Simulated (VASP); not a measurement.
Runs of VASP 6.6.1 on ScS. Symmetry: Fm-3m, No. 225, cubic system. The conventional cell has a = 5.166 Å, b = 5.166 Å, c = 5.166 Å, α = 90.00°, β = 90.00°, γ = 90.00°. Sc (site symmetry m-3m) is surrounded by 6 S at 2.58 Å. S (site symmetry m-3m) is surrounded by 6 Sc at 2.58 Å. 

| task | level | spin | cell | cutoff (eV) | smearing | optimiser | other keys | gap on the mesh (eV) | pressure (GPa) |
| --- | --- | --- | --- | --- | --- | --- | --- | --- | --- |
| relaxation of the atoms | PBEsol+D4 | off | atoms relaxed from: atoms moved at random, drawn with an rms of 0.1 Å | 520 | gaussian 0.1 eV | - | - | none | -3.0 |
| optical spectrum | revPBE+D2 | off | as given | 520 | tetrahedron | - | - | none | -0.3 |
| hyperfine couplings | r2SCAN | collinear, ferromagnetic start | as given | 520 | gaussian 0.05 eV | - | - | none | (a) |
| relaxation of cell and atoms | BEEF-vdW | off | relaxed from: cell strained at random at fixed volume | 600 | tetrahedron | BFGSLineSearch | LMAXMIX = 6 | none | 0.0 |

Alike in all rows: potentials or basis VASP PAW PBE potentials, release 64 (Sc_sv, S); k mesh 9 × 9 × 9.

Task: Fill in the values left out.

Result: (a) 3.3.

Caveats: the PAW data sets were made with another functional, which shifts forces and pressure a little; pairwise dispersion overbinds metals, which lowers pressure and volume (some runs); tetrahedron occupations give inexact forces and stress in metals (some runs); atom-pairwise D2, TS and ULG terms overbind metals (some runs).

A gap of «none» marks a metal or a gap under the smearing width.

Runs at the PBE level aren't shown here.

Timing: 4 timed runs behind this (inputs of 2 atoms) needed 29 s to 14 min of wall time each, on one MPI rank of Intel Xeon 6975P-C (Granite Rapids). Of these: PBEsol+D4 relaxation, 8.4 min; BEEF-vdW cell relaxation, 14 min. This isn't a like-for-like benchmark. The hosts were shared, so the times are rough.
